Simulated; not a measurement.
Crystal: Sr2CuO3.

```
Sr Cu O
1.0
    -1.74250    1.95600    6.34400
     1.74250   -1.95600    6.34400
     1.74250    1.95600   -6.34400
Sr Cu O
2 1 3
Direct
  0.85240 0.35240 0.50000
  0.14760 0.64760 0.50000
  0.50000 0.00000 0.50000
  0.00000 0.00000 0.00000
  0.65400 0.15400 0.50000
  0.34600 0.84600 0.50000
```

Base run:

- Program: an electronic-structure code
- Functional: PBEsol
- Potentials or basis: built-in PAW
- Cutoff: 420 eV
- Density cutoff: 1680 eV
- k mesh: 10 × 10 × 10
- Occupations: fermi-dirac, width 0.05 eV
- Spin: no spin polarisation
- Hubbard terms: Cu d U = 1 eV

Its results: band gap on the k mesh none (metal or under the smearing width); pressure -1.9 GPa; largest force 0.173 eV/Å.

**Question.** After a change of settings the same cell gave: band gap on the k mesh none (metal or under the smearing width); pressure -1.1 GPa; largest force 0.291 eV/Å. Which change was it?
A. hubbard terms from Cu d U = 1 eV to Cu d U = 6 eV
B. functional from PBEsol to LDA; hubbard terms from Cu d U = 1 eV to none; hubbard projectors from ortho-atomic (the default) to none
C. hubbard terms from Cu d U = 1 eV to none; hubbard projectors from ortho-atomic (the default) to none

**Answer.** A.

Caveats: an odd number of electrons without spin polarisation forces a metal; a magnetic or distorted state may lie lower; the run has no spin polarisation; U without spin polarisation on a metal has little footing; the PAW data sets come from PBE, with cores solved anew for the run's functional, which leaves a small shift of forces and pressure.

Not every run made on this cell is shown here.

Cost: 9 timed runs behind this (inputs of 6 atoms) took 20 to 75 s of wall time each (median 68 s), on 2 threads of Arm Neoverse V2 or Intel Xeon Platinum 8488C (Sapphire Rapids). For example: LDA band structure, 20 s; PBEsol band structure, 20 s. Launch command: `dft run input.yaml --threads 2 --pin off --max-ram 5632MiB --backend cpu --events-out ev --progress --plain --runs-dir out`. The times give a sense of scale, and aren't a controlled comparison. The hosts were shared with other jobs. The program was a development build.
